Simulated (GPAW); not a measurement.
Runs of GPAW 26.7.0 on InPt3 (Yixunite). It takes space group Pm-3m (No. 221, cubic). Conventional cell: a = 3.988 Å, b = 3.988 Å, c = 3.988 Å, α = 90.00°, β = 90.00°, γ = 90.00°. Pt (site symmetry 4/mmm) has 8 Pt at 2.82 Å and 4 In at 2.82 Å as nearest neighbours. In (site symmetry m-3m) is surrounded by 12 Pt at 2.82 Å. 

```tsv
task	level	potentials or basis	band path	band points	pressure (GPa)	V0 of scaled cells (Å³/atom)	B0 (GPa)
equation of state	PBEsol	PAW data sets generated in the run's folder for this functional, pw	-	-	-	(a)	226
equation of state	LDA	the program's PAW data sets (release 1.2.1) made for this functional, pw	-	-	-	15.54	243
band structure	LDA	the program's PAW data sets (release 1.2.1) made for this functional, pw	GXMGRX,MR	80	(b)	-	-
single point	PBEsol	PAW data sets generated in the run's folder for this functional, pw	-	-	0.6	-	-
band structure	PBEsol	PAW data sets generated in the run's folder for this functional, pw	GXMGRX,MR	80	0.6	-	-
```

Alike in all rows: no spin polarisation; cell as given; k mesh 7 × 7 × 7; cutoff (eV) 600; smearing fermi-dirac 0.05 eV.

Q: Estimate the missing entries.

A: (a) 15.90; (b) -4.7.

Wall-clock times with 4 atoms in the input: PBEsol single point, 45 s; LDA band structure, 2.5 min; PBEsol band structure, 2.5 min; LDA equation of state, 4.3 min; PBEsol equation of state, 4.9 min. They ran on one thread of Arm Neoverse V2. Each time covers all that its run computed. The hosts were shared with other jobs.
